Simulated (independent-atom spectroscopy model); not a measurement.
## Neutron scattering length density of Ti₂CuS₄

Material: Ti₂CuS₄, density 3.814 g/cm³ (from a cell in the Crystallography Open Database). Computed from tabulated neutron scattering lengths and cross sections; absorption goes as the wavelength, and magnetic scattering is left out.

Input settings:

```yaml
task: "neutron"
elements: ["Ti", "Cu", "S"]
counts: [2, 1, 4]
density: 3.814   # g/cm^3
wavelength: 1.798   # A
hydrogen: "none present"
```

Wavelength 1.798 Å.

- Scattering length density: 0.988 × 10⁻⁶ Å⁻²
- Critical q: 0.00705 Å⁻¹
- Absorption coefficient: 0.144 cm⁻¹
- Incoherent coefficient: 0.0505 cm⁻¹
- N × coherent cross section (no crystal structure): 0.116 cm⁻¹
- 1/e length, absorption and incoherent: 51.3 mm
- X-ray scattering length density at Cu Kα (rₑNΣf₁, Henke): 30.8 × 10⁻⁶ Å⁻²
